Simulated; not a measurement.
Band structure of SnS

```
Sn S
1.0
     0.00000    2.90000    2.90000
     2.90000    0.00000    2.90000
     2.90000    2.90000    0.00000
Sn S
1 1
Cartesian
  2.9000 2.9000 2.9000
  0.0000 0.0000 0.0000
```

Atoms are numbered in the order listed.

Conventional cell: a = 5.800 Å, b = 5.800 Å, c = 5.800 Å, α = 90.00°, β = 90.00°, γ = 90.00°. Sn (atom 1) has 6 S at 2.90 Å as nearest neighbours. S (atom 2) has 6 Sn at 2.90 Å as nearest neighbours.

The cell comes from COD entry 1537798, which wasn't checked; take it as a given geometry.

Level of theory: DFT, PBE, all-electron LAPW, Dirac equation with spin-orbit coupling.

Settings: a Γ-centred 9×9×9 k mesh, Fermi–Dirac smearing of 0.03 eV, basis error target 0.5 meV/atom, no spin polarisation.

Points in fractions of the reciprocal vectors of this cell: Γ (0, 0, 0), X (0.5, 0, 0.5), U (0.625, 0.25, 0.625), K (0.375, 0.375, 0.75), L (0.5, 0.5, 0.5), W (0.5, 0.25, 0.75). The path joins them by straight lines in the order Γ–X–U–K–Γ–L–W–X; legs that retrace an earlier one aren't tabulated. Energies are in eV from the top of the valence band.

List the levels at K between -14 and 4.5 eV.

-12.54 (×2), -7.05 (×2), -5.41 (×2), -3.49 (×2), -2.55 (×2), 3.09 (×2), 3.74 (×2).

List the levels at L between -14 and 4.5 eV.

-12.88 (×2), -8.23 (×2), -2.38 (×2), -2.33 (×2), 0.00 (×2), 0.68 (×2), 1.30 (×2), 1.66 (×2).

List the levels at Γ between -14 and 4.5 eV.

-13.99 (×2), -4.78 (×2), -2.68 (×2), -2.52 (×4), 4.31 (×2).

What is the band gap?

0.44 eV, indirect from L (0.5, 0.5, 0.5) to the line L (0.5, 0.5, 0.5)–W (0.5, 0.25, 0.75).

Timing: the run behind this (2 atoms in its input) took 36 s of wall time on one thread (processor not recorded). The program was a development build.
